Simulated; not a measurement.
CoCl2: convergence with scf exx energy threshold

CoCl2:

```
Co Cl
1.0
     3.54001    0.00000    0.00000
    -1.77001    3.06574    0.00000
     0.00000    0.00000    5.97251
Co Cl
1 2
Cartesian
  0.0000 0.0000 0.0000
  0.0000 2.0438 1.3244
  1.7700 1.0219 4.6481
```

The cell comes from a database or a generator and needn't be the stable form of this composition.

```yaml
Program: an electronic-structure code
Task: convergence study
Functional: HSE06
Potentials_or_basis: built-in PAW
Cutoff: "420 eV (not typed: the program's choice for these potentials)"
k_mesh: 5 × 5 × 3
Occupations: fermi-dirac, width 0.05 eV
Spin: collinear spin, ferromagnetic start
Starting_moments: "[2.0, 0.0, 0.0] μB"
```

These are the settings of the first run; the series varies scf exx energy threshold, with any setting tied to it.

Hardware: 2 threads of Arm Neoverse V2 (shared host).

```tsv
scf exx energy threshold	energy less the tightest run, at zero smearing (meV/atom)	SCF cycles	CPU time (s)	peak memory (GiB)
0.01	0.00	39	78	0.98
0.001	0.00	39	78	0.97
0.0001	0.00	39	81	0.97
1e-05	0.00	39	80	0.98
1e-06	0.00	39	80	0.97
1e-07	0.00	39	80	0.98
```

Against the tightest run, the energy stays within 1 meV/atom from 0.01 on. The tightest run that finished is the yardstick and may itself not be fully converged.

Caveat, for the tightest run too: the magnetic or orbital state may not be the lowest; a cell with one magnetic atom can't hold antiferromagnetic order, which such compounds often take.
